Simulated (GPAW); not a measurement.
Input of a GPAW 26.7.0 run:

The input run.py:

```python
from ase.dft.bandgap import bandgap
from ase.io import read, write
from gpaw import GPAW, PW

atoms = read('POSCAR')

calc = GPAW(mode=PW(600),
            xc='TB09',
            kpts={'size': (8, 8, 8), 'gamma': True},
            occupations={'name': 'fermi-dirac', 'width': 0.05},
            nbands=11,
            convergence={'density': 1e-05, 'energy': 1e-05},
            eigensolver='cg',
            maxiter=150,
            txt='gpaw.txt')
atoms.calc = calc
energy = atoms.get_potential_energy()
calc.write('gs.gpw')
write('result.traj', atoms)
print('Fermi level:', round(calc.get_fermi_level(), 4), 'eV')
print(f'Gap: {bandgap(calc)[0]:.4f} eV, direct: {bandgap(calc, direct=True)[0]:.4f} eV')
```

File POSCAR:

```
AlAs
1.0
    0.0000000000      2.8304000000      2.8304000000
    2.8304000000      0.0000000000      2.8304000000
    2.8304000000      2.8304000000      0.0000000000
As Al
1 1
Direct
    0.7500000000      0.7500000000      0.7500000000
    0.0000000000      0.0000000000      0.0000000000
```

Potentials or basis: GPAW PAW data sets for LDA (gpaw-data 1.2.1), pw.

The run is started by

```console
$ OMP_NUM_THREADS=1 python run.py
```

**Question.** Estimate the band gap on the k mesh.

**Answer.** 2.19 eV, indirect (least direct gap 3.17 eV).

Caveat: a model potential gives levels but no total energy. A k mesh can miss the band edges.

Timing: the TB-mBJ single point behind this (2 atoms in its input) took 15 s (wall time) on one thread of AMD EPYC 9R45 (Zen 5). The host was shared, so the time is rough.
